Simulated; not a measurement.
Energy ranking of SrCd2Sb2 structures

Theory: DFT PBE, scalar-relativistic, plane waves, PAW. Settings: cutoff 420 eV, Γ-centred meshes no coarser than 0.19 Å⁻¹ for metals and 0.3 Å⁻¹ for insulators (2π included), Gaussian smearing.

All energies are static (0 K, no zero-point motion). Only the structures computed here compete, so a lower one can exist. For metals, differences of a few meV/atom aren't resolved. Spin–orbit coupling is left out. No run is spin-polarised.

```json
{"#": "1", "started from": "database cell", "space group": "P-3m1 (No. 164)", "atoms": "5", "V (Å³/atom)": "31.4", "ΔE (meV/atom)": "0", "gap on mesh (eV)": "0.00"}
{"#": "2", "started from": "ThCr2Si2 type", "space group": "I4/mmm (No. 139)", "atoms": "5", "V (Å³/atom)": "30.2", "ΔE (meV/atom)": "103", "gap on mesh (eV)": "0.00"}
```

The lowest structure: Space group P-3m1 (No. 164), trigonal, a = 4.790 Å, c = 7.899 Å. Sr has 6 Sb at 3.40 Å and 6 Cd at 4.01 Å (next Sr at 4.79 Å); around Cd lie 4 Sb at 2.92–3.02 Å and 3 Cd at 3.47 Å (next Sr at 4.01 Å); around Sb lie 4 Cd at 2.92–3.02 Å and 3 Sr at 3.40 Å. Its energy against the elements is -0.52 eV/atom. Formation energies are uncorrected and refer to the lowest elemental structures computed at the same level.

```cif
data_structure
_symmetry_space_group_name_H-M 'P-3m1'
_symmetry_Int_Tables_number 164
_cell_length_a 4.7900
_cell_length_b 4.7900
_cell_length_c 7.8993
_cell_angle_alpha 90.000
_cell_angle_beta 90.000
_cell_angle_gamma 120.000
_cell_volume 156.96
loop_
_atom_site_label
_atom_site_type_symbol
_atom_site_symmetry_multiplicity
_atom_site_Wyckoff_symbol
_atom_site_fract_x
_atom_site_fract_y
_atom_site_fract_z
_atom_site_occupancy
Sr1 Sr 1 a 0.00000 0.00000 0.00000 1
Cd1 Cd 2 d 0.33333 0.66667 0.63226 1
Sb1 Sb 2 d 0.33333 0.66667 0.25004 1
```

The second: Space group I4/mmm (No. 139), tetragonal, a = 4.509 Å, c = 14.837 Å. Sr is coordinated by 8 Sb at 3.64 Å (next Cd at 4.34 Å); Cd has 4 Sb at 2.99 Å and 4 Cd at 3.19 Å; Sb has 4 Cd at 2.99 Å, 1 Sb at 3.50 Å and 4 Sr at 3.64 Å.

Timing: 9 of the runs behind this took 2.9 s to 5.7 min of wall time each (median 18 s), on 1 to 2 threads of various Arm Neoverse and Intel Xeon processors (where recorded). Launch command of the longest: `dft run input.yaml --threads 1 --pin off --max-ram 2560MiB --backend cpu --events-out ev --progress --plain --runs-dir out`. Some hosts were shared with other jobs. The program was a development build.
